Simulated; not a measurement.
## CoGe: a sublattice moved along a line

Method: DFT PBEsol, scalar-relativistic, plane waves, PAW. Cutoff 420 eV, Γ-centred 10×10×10 k-points, Gaussian smearing of 0.15 eV. No spin polarisation. A magnetic state may lie lower. Energies are free energies at this smearing, counted from the undisturbed cell; pressure is positive in compression.

The starting cell (relaxed at this level; it needn't be the usual structure):

```
Co Ge
1.0
     4.56754    0.00000    0.00000
     0.00000    4.56754    0.00000
     0.00000    0.00000    4.56754
Co Ge
4 4
Direct
  0.13832 0.13832 0.13832
  0.36168 0.86168 0.63832
  0.63832 0.36168 0.86168
  0.86168 0.63832 0.36168
  0.84006 0.84006 0.84006
  0.65994 0.15994 0.34006
  0.34006 0.65994 0.15994
  0.15994 0.34006 0.65994
```

Every Ge atom is moved by x along the Cartesian unit vector (0.577, 0.577, 0.577); the cell and all other atoms stay fixed. The cell is metallic on the mesh throughout.

Q: Over the sampled range (-0.3000 to 0.3000), is the undisturbed cell the lowest point?

A: Yes, every other sampled point lies higher.

Q: Which end lies higher in energy, -0.3000 or +0.3000?

A: +0.3000: 1472.1 against 1192.9.

The scan:

| x (Å) | ΔE (meV/cell) |
| --- | --- |
| -0.3000 | 1192.9 |
| -0.2250 | 676.8 |
| -0.1500 | 304.8 |
| -0.0750 | 77.6 |
| 0.0000 | 0.0 |
| 0.0750 | 81.7 |
| 0.1500 | 338.0 |
| 0.2250 | 791.3 |
| 0.2625 | 1100.9 |
| 0.3000 | 1472.1 |

Cost: 10 of the runs behind this (PBEsol single point; inputs of 8 atoms) took 26 to 36 s of wall time each (median 27 s), on 2 threads of Arm Neoverse V1 or Intel Xeon 6975P-C (Granite Rapids). Launch command: `dft run input.yaml --threads 2 --pin off --max-ram 5120MiB --backend cpu --events-out ev --progress --plain --runs-dir out`. The hosts were shared with other jobs. The program was a development build.
